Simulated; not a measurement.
## Settings and field gradients in AlPO4

Cell: a computed structure from the Materials Project (it need not be an observed phase), taken as it stands.

```cif
data_AlPO4
_symmetry_space_group_name_H-M 'P6_422'
_symmetry_Int_Tables_number 181
_cell_length_a 5.1133
_cell_length_b 5.1133
_cell_length_c 11.2544
_cell_angle_alpha 90.000
_cell_angle_beta 90.000
_cell_angle_gamma 120.000
loop_
_atom_site_label
_atom_site_type_symbol
_atom_site_symmetry_multiplicity
_atom_site_Wyckoff_symbol
_atom_site_fract_x
_atom_site_fract_y
_atom_site_fract_z
Al Al 3 d 0.5000 0.5000 0.1667
P P 3 c 0.5000 0.0000 0.0000
O O 12 k 0.7731 0.5791 0.7440
```

One atom of each set is listed.

Reference run. The numbers come from a DFT calculation (PBE, plane waves and PAW, scalar-relativistic, 420 eV cutoff, Γ-centred 5×5×2 k-points, Fermi–Dirac smearing 0.02 eV).

It gives V_zz (10²¹ V/m²) O 10.73 (η 0.05), Al 1.24 (η 0.51), P 0.73 (η 0.53). Each of these runs changes the input as listed (caps on SCF iterations aside):

A. scf.occupations: {method: fermi_dirac, width: 0.02} → not typed
B. hamiltonian.pseudopotentials: {kind: paw} → {kind: paw, source: dft}; hamiltonian.dispersion: not typed → d3bj

Task: Which of these changes matter for the gradients?

Result: 

```tsv
run	O V_zz (η)	Al V_zz (η)	P V_zz (η)	largest change of a gradient tensor, all atoms	note
A	–	–	–	–	refused: `scf.occupations.method` is required: fixed only where the cell keeps a band gap throughout the run
B	10.60 (0.05)	1.27 (0.50)	0.69 (0.53)	0.14	converged; another set of PAW files; cutoff taken 930 eV
```

Run B moves a gradient tensor by up to 0.14, on O (V_zz from 10.73 to 10.60); against its own size the tensor moves most on P among sites above 0.3 (by 0.04, V_zz from 0.73 to 0.69). Run A holds no occupation method.

In run B the shift comes from hamiltonian.pseudopotentials: the other keys steer the path to self-consistency or leave the density as it is.

On the reference run: At this cell the PBE pressure is 6 GPa, so with PBE the cell would grow if it were relaxed. The entry's cell may itself be off. The largest force is 0.6 eV/Å, so the atoms aren't at the calculated equilibrium and relaxing them would move these values.
